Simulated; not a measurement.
# AlH3 (database structure): how the settings move a single-point run

Question: which choices in the input matter for AlH3 (database structure)?

Method: reference: DFT PBE, plane waves, PAW, scalar-relativistic, no spin polarisation.

1 further run of the same task is left out (it didn't finish).

**1. Starting point**

It takes space group R-3c (No. 167, trigonal). The conventional cell has a = 4.263 Å, b = 4.263 Å, c = 11.339 Å, α = 90.00°, β = 90.00°, γ = 120.00°. Al (site symmetry -3) has 6 H at 1.65 Å as nearest neighbours. H (site symmetry 2) has 2 Al at 1.65 Å as nearest neighbours.

Structure file:

```cif
data_structure
_symmetry_space_group_name_H-M 'R-3c:H'
_symmetry_Int_Tables_number 167
_cell_length_a 4.2626
_cell_length_b 4.2626
_cell_length_c 11.3387
_cell_angle_alpha 90.000
_cell_angle_beta 90.000
_cell_angle_gamma 120.000
_cell_volume 178.42
loop_
_atom_site_label
_atom_site_type_symbol
_atom_site_symmetry_multiplicity
_atom_site_Wyckoff_symbol
_atom_site_fract_x
_atom_site_fract_y
_atom_site_fract_z
_atom_site_occupancy
Al1 Al 6 b 0.00000 0.00000 0.50000 1
H1 H 18 e 0.96333 0.66667 0.41667 1
```

**2. Baseline**

Contents of input.yaml:

```yaml
crystal:
  lattice:
    - [4.262593, 0.0, 0.0]
    - [-2.131296, 3.691514, 0.0]
    - [-2.131296, 1.230505, 3.77956]
  atoms:
    - { symbol: Al, position: [0.0, 0.0, 0.0] }
    - { symbol: Al, position: [0.5, 0.5, 0.5] }
    - { symbol: H, position: [0.88, 0.75, 0.75] }
    - { symbol: H, position: [0.25, 0.38, 0.75] }
    - { symbol: H, position: [0.62, 0.12, 0.75] }
    - { symbol: H, position: [0.12, 0.25, 0.25] }
    - { symbol: H, position: [0.75, 0.62, 0.25] }
    - { symbol: H, position: [0.38, 0.88, 0.25] }
  symmetry: { tolerance: 0.0003 }
kpoints:
  mp_grid: { grid: [5, 5, 5], shift: [0, 0, 0] }
magnetization:
  spin_polarized: false
scf:
  occupations: { method: gaussian, width: 0.0136 }
hamiltonian:
  pseudopotentials: { kind: paw }
  xc: pbe
basis:
  ecutwfc: 420
output:
  forces: true
  stress: true
  eigenvalues: true
```

Run with:

```console
$ dft run input.yaml --threads 1 --pin off --max-ram 2560MiB --backend cpu --events-out ev --progress --plain --runs-dir out
```

**3. Changed: mp_grid.shift [0.5, 0.5, 0.5]**

Edit input.yaml of step 2 so:

```diff
@@ -16,3 +16,3 @@
 kpoints:
-  mp_grid: { grid: [5, 5, 5], shift: [0, 0, 0] }
+  mp_grid: { grid: [5, 5, 5], shift: [0.5, 0.5, 0.5] }
 magnetization:
```

**4. Variant: eigensolver.kind davidson, basis.precision f64**

Edit input.yaml of step 2 so:

```diff
@@ -21,2 +21,3 @@
   occupations: { method: gaussian, width: 0.0136 }
+  eigensolver: { kind: davidson }
 hamiltonian:
@@ -26,2 +27,3 @@
   ecutwfc: 420
+  precision: f64
 output:
```

**5. Changing settings: eigensolver.kind davidson, lower_state_search light**

Edit input.yaml of step 2 so:

```diff
@@ -21,2 +21,4 @@
   occupations: { method: gaussian, width: 0.0136 }
+  eigensolver: { kind: davidson }
+  lower_state_search: light
 hamiltonian:
```

What does the calculation give? Wanted: for each run, ending; energy change; pressure; gap; force.

**Answer**, as computed:

```csv
run,ending,energy change,pressure (GPa),gap (eV),force (eV/Å),cycles,time
reference,converged,0,12.5,3.19,0.36,6,0.4 s
"1: mp_grid.shift [0.5, 0.5, 0.5]",converged,0.0 meV/atom,12.5,3.47,0.36,6,0.61 s
"2: eigensolver.kind davidson, basis.precision f64",converged,0.0 meV/atom,12.5,3.19,0.36,6,0.48 s
"3: eigensolver.kind davidson, lower_state_search light",converged,0.0 meV/atom,12.5,3.19,0.36,6,0.48 s
```

Residual by cycle in the longest SCF loop of each run; runs are numbered as in the table. The quantity is the density residual dr2, in eV.

```csv
cycle,reference,run 1,run 2,run 3
1,4.7e-4,4.7e-4,5.3e-4,5.3e-4
2,1.1e-4,1.0e-4,8.9e-5,8.9e-5
3,2.9e-6,2.4e-6,6.0e-7,6.0e-7
4,3.0e-7,2.8e-7,7.3e-9,7.3e-9
5,6.9e-9,8.0e-9,2.3e-10,2.3e-10
6,6.7e-11,1.5e-10,3.8e-12,3.8e-12
```

Of the converged runs whose energies compare with the reference's, none moves it noticeably. The gap spans 3.19 to 3.47 eV over the reference and the converged variants (gaps read on unlike meshes, which can miss the band edges). The structure is not at rest: the sound run finds 12 GPa, so these are no properties of the relaxed crystal. 

The gaps are Kohn-Sham values of a semilocal functional, not quasiparticle or optical gaps. Such gaps usually fall short of the measured ones.

Time and hardware: 4 of the runs behind this (inputs of 8 atoms) took 0.4 to 0.61 s of wall time each, on one thread of AMD EPYC 9B45 (Zen 5). The hosts were shared, so the times are rough. The program was a development build.
